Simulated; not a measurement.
Crystal: LaTe.

```
CELL_PARAMETERS angstrom
0.00000 3.21800 3.21800
3.21800 0.00000 3.21800
3.21800 3.21800 0.00000
ATOMIC_POSITIONS crystal
La 0.00000 0.00000 0.00000
Te 0.50000 0.50000 0.50000
```

```yaml
Program: an electronic-structure code
Task: single point
Functional: PBE
Potentials_or_basis: all-electron LAPW, scalar-relativistic
Cutoff: 163 eV (chosen from the basis error)
Basis_error_allowed: 0.001 eV/atom
k_mesh: 7 × 7 × 7
Occupations: fermi-dirac, width 0.05 eV
Spin: no spin polarisation
```

On this cell: pressure 1.4 GPa; largest force zero by symmetry; band gap on the k mesh none (metal or under the smearing width).

The same run follows on a disturbed copy (atoms moved at random, drawn with an rms of 0.05 Å):

```
La Te
1.0
     0.00000    3.21800    3.21800
     3.21800    0.00000    3.21800
     3.21800    3.21800    0.00000
La Te
1 1
Cartesian
  0.0380 -0.0121 0.0062
  3.2500 3.2070 3.1954
```

Q: What changes?

A: The energy (extrapolated to zero smearing) moves by +1.2 meV/atom; pressure 1.5 GPa; largest force 0.168 eV/Å; band gap on the k mesh none (metal or under the smearing width).

Forces on the atoms (eV/Å):
```
La  -0.034  0.006 -0.164
Te   0.034 -0.006  0.164
```

Timing: of two timed runs behind this (PBE single point; inputs of 2 atoms), the shorter needed 6.8 s of wall time and the longer 42 s, on 2 threads of Intel Xeon Platinum 8259CL (Skylake/Cascade Lake). The hosts were shared with other jobs. The program was a development build.
